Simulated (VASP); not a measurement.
# CdAu (Pm-3m) in VASP: notebook, part 2 of 2

VASP 6.6.1.

### 4 Single point, PBE

This run uses another cell than the first one, of 18.30 Å³/atom, 0.941 times its volume.

Contents of INCAR:

```
PREC     = Accurate       # precision mode
ENCUT    = 520            # plane-wave cutoff, eV
EDIFF    = 1E-6           # SCF threshold, eV
ISMEAR   = 0              # smearing method
SIGMA    = 0.1            # smearing width, eV
LREAL    = False          # projectors in reciprocal space
LASPH    = True           # aspherical terms in the spheres
NELM     = 60             # most SCF steps
ALGO     = Normal         # electronic algorithm
ISIF     = 2              # what is computed and relaxed
LWAVE    = False          # write WAVECAR
LCHARG   = False          # write CHGCAR
GGA      = PE             # functional
NBANDS   = 18             # bands
```

Contents of KPOINTS:

```
regular mesh
0
Gamma
  6 6 6
```

Contents of POSCAR:

```
CdAu
1.0
    3.3200000000      0.0000000000      0.0000000000
    0.0000000000      3.3200000000      0.0000000000
    0.0000000000      0.0000000000      3.3200000000
Cd Au
1 1
Direct
    0.5000000000      0.5000000000      0.5000000000
    0.0000000000      0.0000000000      0.0000000000
```

Potentials or basis: VASP PAW PBE potentials, release 64 (Cd, Au).

Run with:

```sh
$ cat potpaw_PBE.64/Cd/POTCAR potpaw_PBE.64/Au/POTCAR > POTCAR
$ mpirun -np 1 vasp_std > vasp.out
```

OUTCAR:

```text
PREC = Accurate
   ENCUT = 520
   EDIFF = 1E-6
   ISMEAR = 0
   LREAL = False
   LASPH = True
   NELM = 60
   ISIF = 2
   GGA = PE

 ion  position               nearest neighbor table
   1  0.500  0.500  0.500-   2 2.88   2 2.88   2 2.88   2 2.88   2 2.88   2 2.88   2 2.88   2 2.88

   2  0.000  0.000  0.000-   1 2.88   1 2.88   1 2.88   1 2.88   1 2.88   1 2.88   1 2.88   1 2.88

  LATTYP: Found a simple cubic cell.
 ALAT       =     3.3200000000

  Lattice vectors:

 A1 = (   3.3200000000,   0.0000000000,   0.0000000000)
 A2 = (   0.0000000000,   3.3200000000,   0.0000000000)
 A3 = (   0.0000000000,   0.0000000000,   3.3200000000)

Analysis of symmetry for initial positions (statically):
=====================================================================
 Subroutine PRICEL returns:
 Original cell was already a primitive cell.

 Routine SETGRP: Setting up the symmetry group for a
 simple cubic supercell.

 Subroutine GETGRP returns: Found 48 space group operations
 (whereof 48 operations were pure point group operations)
 out of a pool of 48 trial point group operations.

The static configuration has the point symmetry O_h .

[... 155 lines left out ...]
  energy without entropy =       -4.20736743  energy(sigma->0) =       -4.21080892

 E-fermi :   6.4794     XC(G=0): -12.1185

 val. band max:        6.4751800841   @ k =   0.3333   0.1667   0.1667
 cond. band min:       6.6075228322   @ k =   0.3333   0.3333   0.0000
 fundamental gap:      0.1323427480
 Fermi energy:         6.4794064219

 k-point     1 :       0.0000    0.0000    0.0000
  band No.  band energies     occupation
      1      -3.3609      2.00000
      2      -3.1321      2.00000
      3      -3.1321      2.00000
      4      -2.3756      2.00000
      5      -2.3756      2.00000
      6      -2.3756      2.00000
[... 397 lines left out ...]
      5      -1.9324      2.00000
      6       0.5856      2.00000
[... 10 lines left out ...]
     17      11.7958      0.00000
     18      11.7958      0.00000

------------------------ aborting loop because EDIFF is reached ----------------------------------------

  FORCE on cell =-STRESS in cart. coord.  units (eV):
  Direction    XX          YY          ZZ          XY          YZ          ZX
  --------------------------------------------------------------------------------------
  -------------------------------------------------------------------------------------
  Total        1.6796575      1.6796575      1.6796575     -0.0000000     -0.0000000      0.0000000
  in kB       73.5388886     73.5388886     73.5388886     -0.0000000     -0.0000000      0.0000000
  external PRESSURE =      73.5388886 kB  Pullay stress =       0.0000000 kB

 VOLUME and BASIS-vectors are now :
 -----------------------------------------------------------------------------
  energy-cutoff  :      520.00
  volume of cell :       36.59
      direct lattice vectors                 reciprocal lattice vectors
     3.320000000  0.000000000  0.000000000     0.301204819  0.000000000  0.000000000
     0.000000000  3.320000000  0.000000000     0.000000000  0.301204819  0.000000000
     0.000000000  0.000000000  3.320000000     0.000000000  0.000000000  0.301204819

 POSITION                                       TOTAL-FORCE (eV/Angst)
 -----------------------------------------------------------------------------------
      1.66000      1.66000      1.66000         0.000000      0.000000      0.000000
      0.00000      0.00000      0.00000         0.000000      0.000000      0.000000
 -----------------------------------------------------------------------------------
    total drift:                                0.000000      0.000000      0.000000

  FREE ENERGIE OF THE ION-ELECTRON SYSTEM (eV)
  ---------------------------------------------------
  free  energy   TOTEN  =        -4.2142504089 eV

  energy  without entropy=       -4.2073674266  energy(sigma->0) =       -4.21080892
```

Run time: 7.1 s. Hardware: 1 thread of Intel Xeon 6975P-C (Granite Rapids), shared host; peak memory 0.15 GiB.

What came out:

| Item | Value |
| --- | --- |
| Free energy | -4.2143 eV |
| Pressure | 7.4 GPa |
| Band gap on the k mesh | none (metal or under the smearing width) |

Spin-orbit coupling is left out, which matters for the levels of Au.

### 5 Single point, PBE (cell and atoms relaxed tightly for response)

Contents of INCAR:

```
  PREC = Accurate
  ENCUT = 520
  EDIFF = 1E-6
  ISMEAR = -1
  SIGMA = 0.15
  LREAL = False
  LASPH = True
  NELM = 80
  ALGO = Normal
  ISIF = 2
  LWAVE = False
  LCHARG = False
  GGA = PE
  NBANDS = 18
```

Contents of KPOINTS:

```
Automatic mesh
0
Gamma
  12 12 12
```

Contents of POSCAR:

```
CdAu
1.0
    3.3888373593      0.0000000000      0.0000000000
    0.0000000000      3.3888373593      0.0000000000
    0.0000000000      0.0000000000      3.3888373593
Cd Au
1 1
Direct
    0.5000000000      0.5000000000      0.5000000000
    0.0000000000      0.0000000000      0.0000000000
```

Run with:

```sh
$ cat potpaw_PBE.64/Cd/POTCAR potpaw_PBE.64/Au/POTCAR > POTCAR
$ mpirun -np 1 vasp_std > vasp.out
```

Run time: 23 s. Hardware: 1 thread of Intel Xeon 6975P-C (Granite Rapids), shared host; peak memory 0.2 GiB.

It converged, with:

| Quantity | Value |
| --- | --- |
| Free energy | -4.3274 eV |
| Pressure | 0.4 GPa |
| Band gap on the k mesh | none (metal or under the smearing width) |

Levels at points of the mesh, in eV from the Fermi level:
| k point | band 7 | band 8 | band 9 | band 10 | band 11 | band 12 | band 13 | band 14 | band 15 | band 16 |
| --- | --- | --- | --- | --- | --- | --- | --- | --- | --- | --- |
| (0.00, 0.00, 0.00) | -4.78 | -4.78 | -3.57 | -3.57 | -3.57 | 4.75 | 4.75 | 4.75 | 7.56 | 11.43 |
| (0.50, 0.00, 0.00) | -5.02 | -4.66 | -4.42 | -4.42 | -3.75 | -2.60 | 10.19 | 10.19 | 10.46 | 10.64 |
| (0.50, 0.50, 0.00) | -4.49 | -3.76 | -3.76 | -3.19 | -1.44 | -1.44 | 0.25 | 2.12 | 10.65 | 11.34 |
| (0.50, 0.50, 0.50) | -5.45 | -5.45 | -3.16 | -3.16 | 1.77 | 2.04 | 3.84 | 3.84 | 3.84 | 5.13 |

The run has no spin-orbit coupling, so splittings on Au are missing.

### 6 Relaxation of cell and atoms, PBE (cell and atoms relaxed tightly for response)

Contents of INCAR:

```
PREC = Accurate ; ENCUT = 600
EDIFF = 1E-7 ; ISMEAR = -1
SIGMA = 0.15 ; LREAL = F
LASPH = T ; NELM = 60
ALGO = Normal ; ISIF = 3
LWAVE = F ; LCHARG = F
GGA = PE ; IBRION = 2
NSW = 80 ; EDIFFG = -0.001
```

KPOINTS is that of step 5.

Contents of POSCAR:

```
CdAu
1.0
    3.3885743324      0.0000000000      0.0000000000
    0.0000000000      3.3885743324      0.0000000000
    0.0000000000      0.0000000000      3.3885743324
Cd Au
1 1
Direct
    0.5000000000      0.5000000000      0.5000000000
    0.0000000000      0.0000000000      0.0000000000
```

Potentials or basis: VASP PAW PBE potentials, release 64 (Cd, Au).

Run with:

```sh
$ cat potpaw_PBE.64/Cd/POTCAR potpaw_PBE.64/Au/POTCAR > POTCAR
$ mpirun -np 1 vasp_std > vasp.out
```

Run time: 49 s. Hardware: 1 thread of Intel Xeon 6975P-C (Granite Rapids), shared host; peak memory 0.21 GiB.

Results (log left out):

```
Free energy                            : -4.3271 eV
Relaxed volume                         : 19.53 Å³/atom
Relaxed cell                           : a = 3.393 Å, b = 3.393 Å, c = 3.393 Å, α = 90.00°, β = 90.00°, γ = 90.00°
Space group after relaxing (to 0.05 Å) : Pm-3m (No. 221)
Energy gained by relaxing              : 0.1 meV/atom
Ionic steps                            : 3
Pressure after relaxing                : 0.0 GPa
Band gap on the k mesh                 : none (metal or under the smearing width)
```

The path:
| step | energy change (eV) | largest force (eV/Å) | pressure (GPa) | volume (Å³) |
| --- | --- | --- | --- | --- |
| 1 | 0.0000 | 0.0000 | 0.36 | 38.91 |
| 2 | -0.0001 | 0.0000 | -0.20 | 39.15 |
| 3 | -0.0002 | 0.0000 | 0.00 | 39.07 |

Final structure:
```yaml
crystal:
  lattice:
    - [3.39313, 0.00000, 0.00000]
    - [0.00000, 3.39313, 0.00000]
    - [0.00000, 0.00000, 3.39313]
  atoms:
    - { symbol: Cd, position: [0.50000, 0.50000, 0.50000] }
    - { symbol: Au, position: [0.00000, 0.00000, 0.00000] }
```

Levels at points of the mesh, in eV from the Fermi level:
```
           k point  band 9  band 10  band 11  band 12  band 13  band 14
(0.00, 0.00, 0.00)   -3.57    -3.57    -3.57     4.75     4.75     4.75
(0.50, 0.00, 0.00)   -4.41    -4.41    -3.74    -2.60    10.17    10.17
(0.50, 0.50, 0.00)   -3.75    -3.19    -1.42    -1.42     0.24     2.10
(0.50, 0.50, 0.50)   -3.15    -3.15     1.76     2.03     3.83     3.83
```

### 7 Summary

```csv
task,cell,k mesh,cutoff (eV),smearing,gap on the mesh (eV),pressure (GPa),relaxed volume (Å³/atom)
single point,"Pm-3m, 19.45 Å³/atom",12 × 12 × 12,520,gaussian 0.1 eV,none,0.3,-
relaxation of cell and atoms,relaxed,12 × 12 × 12,600,gaussian 0.1 eV,none,0.0,19.52
single point,"Pm-3m, 18.3 Å³/atom",6 × 6 × 6,520,gaussian 0.1 eV,none,7.4,-
single point,cell and atoms relaxed tightly for response,12 × 12 × 12,520,fermi-dirac 0.15 eV,none,0.4,-
relaxation of cell and atoms,relaxed from: cell and atoms relaxed tightly for response,12 × 12 × 12,600,fermi-dirac 0.15 eV,none,0.0,19.53
```

Alike in all rows: level PBE; potentials or basis VASP PAW PBE potentials, release 64 (Cd, Au); no spin polarisation.

Absolute energies hang on the potentials; compare differences alone.
